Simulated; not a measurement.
# LiTaO3 (R3c): notebook

Runs on LiTaO3. Level: PBE. Tasks: relaxation of the atoms.

All numbers are computed with an electronic-structure code; they aren't measurements. Logs are shortened: lines on timing, memory, paths and dates and some standing lists are left out, and cuts for length are marked.

## 1. The undisturbed crystal

Symmetry: R3c, No. 161, trigonal system. The conventional cell has a = 5.154 Å, b = 5.154 Å, c = 13.783 Å, α = 90.00°, β = 90.00°, γ = 120.00°. Around Ta (site symmetry 3) lie 6 O at 1.91 to 2.07 Å. Around O (site symmetry 1) lie 2 Ta at 1.91 to 2.07 Å and 1 Li at 2.04 Å. Li (site symmetry 3) is surrounded by 6 O at 2.04 to 2.31 Å.

## 2. Relaxation of the atoms, PBE (strained by +1 %)

File input.yaml:

```yaml
crystal:
  lattice:
    - [2.577, 1.4878316437, 4.6402766666]
    - [-2.577, 1.4878316437, 4.6402766666]
    - [0.0, -2.9756632874, 4.6402766666]
  atoms:
    - { symbol: Ta, position: [0.4991, 0.4991, 0.4991] }
    - { symbol: Ta, position: [0.9991, 0.9991, 0.9991] }
    - { symbol: O, position: [0.1363, 0.77357, 0.38073] }
    - { symbol: O, position: [0.77357, 0.38073, 0.1363] }
    - { symbol: O, position: [0.38073, 0.1363, 0.77357] }
    - { symbol: O, position: [0.88073, 0.27357, 0.6363] }
    - { symbol: O, position: [0.6363, 0.88073, 0.27357] }
    - { symbol: O, position: [0.27357, 0.6363, 0.88073] }
    - { symbol: Li, position: [0.2192, 0.2192, 0.2192] }
    - { symbol: Li, position: [0.7192, 0.7192, 0.7192] }
hamiltonian:
  xc: pbe
  pseudopotentials: { kind: paw }
kpoints:
  mp_grid: { grid: [5, 5, 5] }
scf:
  occupations: { method: fermi_dirac, width: 0.05 }
output:
  forces: true
  stress: true
  eigenvalues: true
relax:
  f_tol: 0.01
  max_steps: 40
```

Potentials or basis: built-in PAW.

Launch:

```
$ dft run input.yaml --threads 4 --pin off --max-ram 11264MiB --backend cpu --events-out ev --progress --plain --runs-dir out
```

What it wrote:

```text
Warning: output.stress: scf.convergence.dr2_threshold = 1e-7 eV (the SCF's general default) is looser than the 1e-9 eV advised for a printed stress (1e-10 eV for each atom of the cell: 10). What an SCF threshold leaves in a stress goes as its square root, and in the free energy as the threshold itself, and one threshold admits the most on a small cell: of the crystals measured, under no hybrid functional and no lock of the moments, on runs that ended without the residual-converged pass, on stresses that held no estimate of that error, the worst erred by over 100 MPa in a component at 1e-7 eV an atom and by under 5 at 1e-10. Every solve of this run answers to scf.convergence.dr2_threshold, and the tensor of one is reported: a single SCF on the reported geometry and on this run's grids (its basis.xc_grid and basis.ecutrho_ratio typed), with scf.convergence.dr2_threshold at 1e-9 eV or tighter, prints it and tightens no other solve. Else set scf.convergence.dr2_threshold to 1e-9 eV or tighter. The threshold is an SCF's pass mark: one that does not reach it within its budget of iterations ends unconverged, or closes short of it on a stop that the run arms, and scf.convergence.dr2_threshold's page says what that costs each kind of run
Warning: RAYON_NUM_THREADS=4 ignored (pool sized by the plan → 4); use --threads N
Engine: dft, aarch64-unknown-linux-gnu
Pseudopotentials: kind: paw
Pseudopotential: Ta, paw, valence charge 13, recommended cutoff 420 eV (normal), Ta.paw
Pseudopotential: O, paw, valence charge 6, recommended cutoff 420 eV (normal), O.paw
Pseudopotential: Li, paw, valence charge 3, recommended cutoff 420 eV (normal), Li.paw
Functional definition: PBE
  parameter kappa = 0.804
  parameter beta = 0.06672455060314922
  exchange = pbe_x(kappa = kappa, mu = beta*pi^2/3)
  correlation = pbe_c(beta = beta)
Crystal: 10 atoms, lattice volume = 106.749 Å³
Basis set: ecut = 420 eV, 2115 PW (Γ), exchange–correlation on 80×80×80 points (8 copies of the dense FFT grid, shifted against one another)
Bands: 44, of which v1, the nominal top of the filled ones, is band 34 counted from 1 (33 counted from 0)
Symmetry: 6 space group operations
Space group: R3c (ITA 161), of the structure as read, at distance tolerance 4.7e-5 Å
k-points: 19 of 125 (time reversal used)
Non-local potential: Ta, projectors of the file, l = 0: 3, l = 1: 2, l = 2: 2, l = 3: 1
Non-local potential: O, projectors of the file, l = 0: 2, l = 1: 2, l = 2: 1
Non-local potential: Li, projectors of the file, l = 0: 3, l = 1: 2, l = 2: 1
PAW form: soft (Blöchl's): semilocal exchange-correlation on the pseudo side does not see the compensation charge
PAW one-centre angular grid: Ta, 590 points (default); XC on 64 Gauss nodes
PAW one-centre angular grid: O, 110 points (default); XC on 64 Gauss nodes
PAW one-centre angular grid: Li, 110 points (default); XC on 64 Gauss nodes
Initial density: superposition of atomic densities (neutral atoms: chi_scale 0, normalization atom), corrected by the library's trained network
Initial wavefunctions: pseudopotential atomic-orbital guess
Functional: x = pbe(κ = 0.804, μ = 0.2195149727645171), c = pbe(β = 0.06672455060314922)
SCF iter   1: F=—  HF=-23690.752727 eV  |F-HF|=—  |Δ(HF+E_count)|=         —  Δρ=1.38e-3  dr2=7.10e-4  ethr=1.77e-3  ⟨swp⟩=6.2  Hψ=3541  notcnv=0  defer=4
preconditioner: auto → Resta (q_TF=auto, 2.531 Å⁻¹)  ε∞=5.0  [insulator: Δε(μ)=3.847 eV  Ē_g=12.465 eV  σ=0.050 eV  W_gap=1.00  n_scr=26 (ndim 8)  ℏωp=24.9 eV  f_vac=0.019  D(μ)=0.00/eV (n_scr^D=0)  ε∞_Penn≈5.0]
SCF iter   2: F=—  HF=-23690.753824 eV  |F-HF|=—  |Δ(HF+E_count)|=   1.10e-3  Δρ=7.64e-4  dr2=1.72e-4  ethr=1.04e-6  ⟨swp⟩=2.0  Hψ=1634  notcnv=0  defer=13
SCF iter   3: F=—  HF=-23690.754479 eV  |F-HF|=—  |Δ(HF+E_count)|=   6.55e-4  Δρ=3.18e-4  dr2=6.21e-5  ethr=2.53e-7  ⟨swp⟩=2.0  Hψ=1224  notcnv=0  defer=13
SCF iter   4: F=—  HF=-23690.754549 eV  |F-HF|=—  |Δ(HF+E_count)|=   7.02e-5  Δρ=5.80e-5  dr2=2.71e-6  ethr=9.13e-8  ⟨swp⟩=2.0  Hψ=1078  notcnv=0  defer=13
iter 5 did not close the SCF: its close was put off for the readings that it lacked (scf_convergence_deferred on its scf_iter line)
SCF iter   5: F=-23690.754553 eV  HF=-23690.754552 eV  |F-HF|=3.69e-7  |Δ(HF+E_count)|=   3.32e-6  Δρ=1.63e-5  dr2=2.65e-7  ethr=3.98e-9  ⟨swp⟩=2.0  Hψ=1224  notcnv=0  defer=13
SCF iter   6: F=-23690.754553 eV  HF=-23690.754553 eV  |F-HF|=2.95e-8  |Δ(HF+E_count)|=   3.94e-7  Δρ=4.52e-6  dr2=2.07e-8  ethr=3.89e-10  ⟨swp⟩=7.6  Hψ=2840  notcnv=0
SCF 1 converged in 6 iterations: F = -23690.754553 eV  dr2 = 2.07e-8
relax step   1: F+E_penalty+E_count = -23690.75455282 eV  Δ(F+E_penalty+E_count) = +0.000e0 eV  max|allowed force component| = 1.256e-1 eV/Å  Δτ_max = 0.0000 Å  (6 SCF iters, dr2 threshold 2.50e-6 eV, accepted)
[... 16 lines left out ...]
SCF iter   5: F=-23690.762513 eV  HF=-23690.762513 eV  |F-HF|=2.30e-9  |Δ(HF+E_count)|=   9.72e-8  Δρ=9.36e-6  dr2=1.25e-7  ethr=3.50e-10  ⟨swp⟩=8.3  Hψ=3609  notcnv=0
SCF 3 converged in 5 iterations: F = -23690.762513 eV  dr2 = 1.25e-7
relax step   3: F+E_penalty+E_count = -23690.76251301 eV  Δ(F+E_penalty+E_count) = -8.260e-4 eV  max|allowed force component| = 1.918e-2 eV/Å  Δτ_max = 0.0057 Å  (5 SCF iters, dr2 threshold 2.38e-7 eV, accepted)
SCF iter   1: F=—  HF=-23690.762642 eV  |F-HF|=—  |Δ(HF+E_count)|=         —  Δρ=1.99e-4  dr2=2.99e-5  ethr=5.37e-7  ⟨swp⟩=2.0  Hψ=1555  notcnv=0  defer=9
preconditioner: auto → Resta (q_TF=auto, 2.531 Å⁻¹)  ε∞=5.0  [insulator: Δε(μ)=3.831 eV  Ē_g=12.414 eV  σ=0.050 eV  W_gap=1.00  n_scr=26 (ndim 8)  ℏωp=24.9 eV  f_vac=0.019  D(μ)=0.00/eV (n_scr^D=0)  ε∞_Penn≈5.0]
SCF iter   2: F=—  HF=-23690.762634 eV  |F-HF|=—  |Δ(HF+E_count)|=   8.21e-6  Δρ=1.09e-4  dr2=8.62e-6  ethr=4.40e-8  ⟨swp⟩=1.0  Hψ=988  notcnv=0  defer=9
SCF iter   3: F=—  HF=-23690.762634 eV  |F-HF|=—  |Δ(HF+E_count)|=   5.00e-7  Δρ=5.29e-5  dr2=2.60e-6  ethr=1.27e-8  ⟨swp⟩=2.0  Hψ=1116  notcnv=0  defer=9
SCF iter   4: F=—  HF=-23690.762633 eV  |F-HF|=—  |Δ(HF+E_count)|=   5.25e-7  Δρ=9.65e-6  dr2=1.13e-7  ethr=3.82e-9  ⟨swp⟩=2.0  Hψ=1119  notcnv=0  defer=9
SCF iter   5: F=-23690.762633 eV  HF=-23690.762633 eV  |F-HF|=4.71e-9  |Δ(HF+E_count)|=   3.11e-8  Δρ=2.41e-6  dr2=6.24e-9  ethr=1.47e-10  ⟨swp⟩=8.5  Hψ=3068  notcnv=0
SCF 4 converged in 5 iterations: F = -23690.762633 eV  dr2 = 6.24e-9
relax step   4: F+E_penalty+E_count = -23690.76263319 eV  Δ(F+E_penalty+E_count) = -1.202e-4 eV  max|allowed force component| = 9.965e-3 eV/Å  Δτ_max = 0.0019 Å  (5 SCF iters, accepted)
SCF converged after 5 iterations
Free energy (F): -23690.762633 eV
Harris-Foulkes:  -23690.762633 eV  (|F-HF|=4.71e-9)
Internal energy: -23690.762633 eV  (E = F + TS)
E sigma→0 (E₀):  -23690.762633 eV
Fermi energy:    9.501638 eV
--- Per-component energies (eV) ---
  E_band       = -598.486459
  E_kinetic    = 1823.746005
  E_local      = -3997.205436  (includes V_loc(G=0)·N_el)
  E_nonlocal   = 249.833067
  E_hartree    = 1396.219085
  E_xc         = -901.289068
  E_vxc        = -1000.706024  (∫ρ·V_xc dr)
  E_paw        = -17784.665404  (= ΣΔE_a)
  E_vpaw       = -466.606635  (= ΣTr[D̂ρ^β])
  E_aug_tail   = 0.015131  (compensation charges beyond the density's cutoff)
  E_ewald      = -4477.416013
  E_smearing   = -0.000000  (= −TS)
  E_closure    = 0.000000  (closes the sum)
  Σ components = -23690.762633   (vs F -23690.762633, Δ=0.00e0)
--- Forces (eV/Å), atoms counted from 1 ---
  atom   1  Ta    -0.00000000    -0.00000000    -0.00365591
  atom   2  Ta     0.00000000    -0.00000000    -0.00365591
  atom   3  O      0.00241749     0.00555918     0.00453167
  atom   4  O      0.00360564    -0.00487320     0.00453167
  atom   5  O     -0.00602314    -0.00068598     0.00453167
  atom   6  O     -0.00360564    -0.00487320     0.00453167
  atom   7  O      0.00602314    -0.00068598     0.00453167
  atom   8  O     -0.00241749     0.00555918     0.00453167
  atom   9  Li    -0.00000000     0.00000000    -0.00997130
  atom  10  Li    -0.00000000     0.00000000    -0.00997130
  max |Σ_I F_I| component: 6.44e-5 eV/Å
--- Stress (GPa, compression-positive) ---
        2.000148       0.000000      -0.000000
       -0.000000       2.000148       0.000000
        0.000000       0.000000       1.096355
  P = ⅓ Tr σ = 1.6989 GPa (16.989 kbar)
--- Band table (eV; the first three rows and the last of 19) ---
  k-point 0: bands = ["-59.4132", "-59.4090", "-35.0491", "-35.0465", "-26.0601", "-26.0601", "-26.0285", "-25.9535", "-25.9535", "-25.9006", "-9.7737", "-8.9001", "-8.9001", "-7.9774", "-7.8166", "-7.8166", "2.8895", "2.9605", "2.9605", "3.3511", "3.3511", "3.6194", "5.2655", "5.2655", "5.4492", "6.2578", "6.7498", "6.8951", "6.8951", "7.0904", "7.0904", "7.1948", "7.5499", "7.5499", "11.3959", "11.3959", "11.7458", "13.3506", "13.3506", "13.9362", "14.5067", "16.3583", "16.3583", "18.0022"]
  k-point 1: bands = ["-59.4128", "-59.4094", "-35.0488", "-35.0467", "-26.0512", "-26.0503", "-26.0161", "-25.9646", "-25.9640", "-25.9128", "-9.6095", "-8.8189", "-8.8135", "-8.1003", "-7.9873", "-7.9391", "2.9903", "3.1326", "3.1975", "3.4850", "3.6173", "3.8827", "4.9040", "5.1085", "5.1367", "6.1955", "6.4325", "6.5875", "6.8558", "7.0100", "7.1963", "7.2332", "7.3868", "7.4789", "11.5853", "11.5917", "11.9592", "13.3598", "13.4687", "13.6519", "15.0729", "16.2102", "16.4222", "18.3542"]
  k-point 2: bands = ["-59.4117", "-59.4104", "-35.0482", "-35.0474", "-26.0263", "-26.0242", "-25.9931", "-25.9913", "-25.9841", "-25.9447", "-9.1665", "-8.6675", "-8.5840", "-8.4804", "-8.2751", "-8.2297", "3.3906", "3.4955", "3.5969", "4.0804", "4.0873", "4.2720", "4.2922", "4.7102", "4.9359", "5.3243", "5.6878", "5.8284", "7.0814", "7.1266", "7.1605", "7.2399", "7.3300", "7.4116", "11.9503", "12.1127", "12.5908", "12.8880", "13.2067", "13.2505", "16.1622", "16.3387", "17.0598", "18.1066"]
  k-point 18: bands = ["-59.4112", "-59.4110", "-35.0479", "-35.0477", "-26.0499", "-26.0275", "-26.0083", "-25.9876", "-25.9542", "-25.9344", "-9.1001", "-8.9589", "-8.5076", "-8.4218", "-8.2984", "-8.1130", "3.0713", "3.5197", "3.6587", "4.1065", "4.1625", "4.3161", "4.6670", "4.8210", "5.1028", "5.3717", "5.6231", "6.0212", "6.5826", "6.6141", "7.0326", "7.1658", "7.1885", "7.3365", "12.3707", "12.4377", "12.7703", "12.9986", "13.2785", "13.3340", "16.1893", "16.7695", "16.8783", "17.4237"]
--- Relaxed structure (4 steps of the walk, 4 accepted, 0 SCFs on fresh bases) ---
  F+E_penalty+E_count = -23690.76263319 eV   max|allowed force component| = 9.965e-3 eV/Å
  atoms:
    - { symbol: Ta, position: [0.4997475782623631, 0.4997475782623631, 0.4997475782623631] }
    - { symbol: Ta, position: [0.9997475782623633, 0.9997475782623633, 0.9997475782623633] }
    - { symbol: O, position: [0.13369151855881822, 0.7736513669038086, 0.384298379340203] }
    - { symbol: O, position: [0.7736513669038088, 0.3842983793402029, 0.13369151855881828] }
    - { symbol: O, position: [0.3842983793402029, 0.13369151855881822, 0.7736513669038085] }
    - { symbol: O, position: [0.884298379340203, 0.27365136690380876, 0.6336915185588182] }
    - { symbol: O, position: [0.6336915185588183, 0.884298379340203, 0.2736513669038087] }
    - { symbol: O, position: [0.2736513669038087, 0.6336915185588183, 0.884298379340203] }
    - { symbol: Li, position: [0.2175111569348075, 0.2175111569348075, 0.2175111569348075] }
    - { symbol: Li, position: [0.7175111569348074, 0.7175111569348074, 0.7175111569348074] }
```

Wall time 10 s (4 threads of Arm Neoverse V1, shared host); peak memory 0.45 GiB.

Results:

* Free energy: -23690.7626 eV
* Energy gained by relaxing: 0.8 meV/atom
* Ionic steps: 4
* Pressure after relaxing: 1.7 GPa
* Largest force after relaxing: 0.010 eV/Å
* Band gap on the k mesh: 3.83 eV, indirect (least direct gap 3.85 eV)

Forces in eV/Å, atoms in the order of the input:
```
Ta   0.000  0.000 -0.004
Ta   0.000  0.000 -0.004
O    0.002  0.006  0.005
O    0.004 -0.005  0.005
O   -0.006 -0.001  0.005
O   -0.004 -0.005  0.005
O    0.006 -0.001  0.005
O   -0.002  0.006  0.005
Li   0.000  0.000 -0.010
Li   0.000  0.000 -0.010
```

Step by step:
| step | energy change (eV) | largest force (eV/Å) |
| --- | --- | --- |
| 1 | 0.0000 | 0.1290 |
| 2 | -0.0071 | 0.0620 |
| 3 | -0.0080 | 0.0207 |
| 4 | -0.0081 | 0.0100 |

Final structure:
```
Ta O Li
1.0
     2.57700    1.48783    4.64028
    -2.57700    1.48783    4.64028
     0.00000   -2.97566    4.64028
Ta O Li
2 6 2
Direct
  0.49975 0.49975 0.49975
  0.99975 0.99975 0.99975
  0.13369 0.77365 0.38430
  0.77365 0.38430 0.13369
  0.38430 0.13369 0.77365
  0.88430 0.27365 0.63369
  0.63369 0.88430 0.27365
  0.27365 0.63369 0.88430
  0.21751 0.21751 0.21751
  0.71751 0.71751 0.71751
```

Caveat: odd divisions of the mesh miss points on the zone boundary, where band edges often lie, so the gap on the mesh can be too wide; the pressure holds a Pulay correction of +0.7 GPa for the finite cutoff; spin-orbit coupling is left out, which moves the levels of the heavy elements; the thresholds are loose for stress.

## 3. Relaxation of the atoms, PBE (strained by -4 %)

input.yaml: that of step 2 with these lines changed.

```diff
@@ -2,5 +2,5 @@
   lattice:
-    - [2.577, 1.4878316437, 4.6402766666]
-    - [-2.577, 1.4878316437, 4.6402766666]
-    - [0.0, -2.9756632874, 4.6402766666]
+    - [2.577, 1.4878316437, 4.41056]
+    - [-2.577, 1.4878316437, 4.41056]
+    - [0.0, -2.9756632874, 4.41056]
   atoms:
@@ -27,2 +27,6 @@
   eigenvalues: true
+  write_density: true
+  write_potential: true
+  elf: true
+  volumetric_format: npy
 relax:
```

Potentials or basis: built-in PAW.

Launch:

```
$ dft run input.yaml --threads 4 --pin off --max-ram 11264MiB --backend cpu --events-out ev --progress --plain --runs-dir out
```

Wall time 18 s (4 threads of Arm Neoverse V1, shared host); peak memory 0.45 GiB.

Results (log left out):

* Free energy: -23690.4942 eV
* Energy gained by relaxing: 8.6 meV/atom
* Ionic steps: 7
* Pressure after relaxing: 9.8 GPa
* Largest force after relaxing: 0.005 eV/Å
* Band gap on the k mesh: 4.04 eV, indirect (least direct gap 4.11 eV)

Forces on the atoms (eV/Å):
```
Ta   0.000  0.000 -0.005
Ta   0.000  0.000 -0.005
O   -0.004 -0.001  0.000
O    0.001  0.003  0.000
O    0.002 -0.003  0.000
O   -0.001  0.003  0.000
O   -0.002 -0.003  0.000
O    0.004 -0.001  0.000
Li   0.000  0.000  0.005
Li   0.000  0.000  0.005
```

Stress tensor (GPa, compression positive):
```
 6.98  0.00  0.00
 0.00  6.98  0.00
 0.00  0.00 15.47
```

Step by step:
```tsv
step	energy change (eV)	largest force (eV/Å)
1	0.0000	0.6144
2	-0.0747	0.2105
3	-0.0852	0.0363
4	-0.0856	0.0362
5	-0.0861	0.0301
6	-0.0862	0.0052
7	-0.0862	0.0052
```

Final structure:
```
CELL_PARAMETERS angstrom
2.57700 1.48783 4.41056
-2.57700 1.48783 4.41056
0.00000 -2.97566 4.41056
ATOMIC_POSITIONS crystal
Ta 0.49917 0.49917 0.49917
Ta 0.99917 0.99917 0.99917
O 0.12542 0.77611 0.38918
O 0.77611 0.38918 0.12542
O 0.38918 0.12542 0.77611
O 0.88918 0.27611 0.62542
O 0.62542 0.88918 0.27611
O 0.27611 0.62542 0.88918
Li 0.21902 0.21902 0.21902
Li 0.71902 0.71902 0.71902
```

Levels at points of the mesh, in eV from the valence-band top:
```tsv
k point	band 32	band 33	band 34	band 35	band 36	band 37
(0.00, 0.00, 0.00)	-0.08	-0.07	-0.07	4.05	4.05	4.12
```

Caveat: odd divisions of the mesh miss points on the zone boundary, where band edges often lie, so the gap on the mesh can be too wide; the pressure holds a Pulay correction of +0.7 GPa for the finite cutoff; spin-orbit coupling is left out, which moves the levels of the heavy elements; the thresholds are loose for stress.

## 4. Relaxation of the atoms, PBE (strained by -2 %)

input.yaml: that of step 3 with these lines changed.

```diff
@@ -2,5 +2,5 @@
   lattice:
-    - [2.577, 1.4878316437, 4.41056]
-    - [-2.577, 1.4878316437, 4.41056]
-    - [0.0, -2.9756632874, 4.41056]
+    - [2.577, 1.4878316437, 4.5024466666]
+    - [-2.577, 1.4878316437, 4.5024466666]
+    - [0.0, -2.9756632874, 4.5024466666]
   atoms:
```

Launch:

```
$ dft run input.yaml --threads 4 --pin off --max-ram 11264MiB --backend cpu --events-out ev --progress --plain --runs-dir out
```

It took 14 s on 4 threads of Arm Neoverse V1, shared host; peak memory 0.45 GiB.

It converged, with:

- Free energy: -23690.6584 eV
- Energy gained by relaxing: 4.1 meV/atom
- Ionic steps: 5
- Pressure after relaxing: 6.4 GPa
- Band gap on the k mesh: 3.96 eV, indirect (least direct gap 4.00 eV)

Stress tensor (GPa, compression positive):
```
4.81 0.00 0.00
0.00 4.81 0.00
0.00 0.00 9.52
```

The path:
| step | energy change (eV) | largest force (eV/Å) |
| --- | --- | --- |
| 1 | 0.0000 | 0.4093 |
| 2 | -0.0363 | 0.1446 |
| 3 | -0.0410 | 0.0370 |
| 4 | -0.0412 | 0.0292 |
| 5 | -0.0415 | 0.0014 |

Final structure:
```cif
data_structure
_symmetry_space_group_name_H-M 'P 1'
_symmetry_Int_Tables_number 1
_cell_length_a 5.3969
_cell_length_b 5.3969
_cell_length_c 5.3969
_cell_angle_alpha 57.044
_cell_angle_beta 57.044
_cell_angle_gamma 57.044
_cell_volume 103.58
loop_
_atom_site_label
_atom_site_type_symbol
_atom_site_fract_x
_atom_site_fract_y
_atom_site_fract_z
_atom_site_occupancy
Ta1 Ta 0.49959 0.49959 0.49959 1
Ta2 Ta 0.99959 0.99959 0.99959 1
O1 O 0.12881 0.77499 0.38714 1
O2 O 0.77499 0.38714 0.12881 1
O3 O 0.38714 0.12881 0.77499 1
O4 O 0.88714 0.27499 0.62881 1
O5 O 0.62881 0.88714 0.27499 1
O6 O 0.27499 0.62881 0.88714 1
Li1 Li 0.21838 0.21838 0.21838 1
Li2 Li 0.71838 0.71838 0.71838 1
```

Levels at points of the mesh, in eV from the valence-band top:
```tsv
k point	band 32	band 33	band 34	band 35	band 36	band 37
(0.00, 0.00, 0.00)	-0.18	-0.03	-0.03	3.96	3.96	4.16
```

Caveat: odd divisions of the mesh miss points on the zone boundary, where band edges often lie, so the gap on the mesh can be too wide; the pressure holds a Pulay correction of +0.7 GPa for the finite cutoff; spin-orbit coupling is left out, which moves the levels of the heavy elements; the thresholds are loose for stress.

## 5. Summary

```tsv
cell	gap on the mesh (eV)	pressure (GPa)	largest force (eV/Å)
atoms relaxed from: strained by +1 %	3.83	1.7	0.01
atoms relaxed from: strained by -4 %	4.04	9.8	0.01
atoms relaxed from: strained by -2 %	3.96	6.4	-
```

Alike in all rows: task relaxation of the atoms; level PBE; potentials or basis built-in PAW; no spin polarisation; k mesh 5 × 5 × 5; cutoff (eV) 420; smearing fermi-dirac 0.05 eV.

Caveats: odd divisions of the mesh miss points on the zone boundary, where band edges often lie, so the gap on the mesh can be too wide; spin-orbit coupling is left out, which moves the levels of the heavy elements; the thresholds are loose for stress.

Total energies depend on the potentials used, so only differences within one code and one set of settings carry meaning.
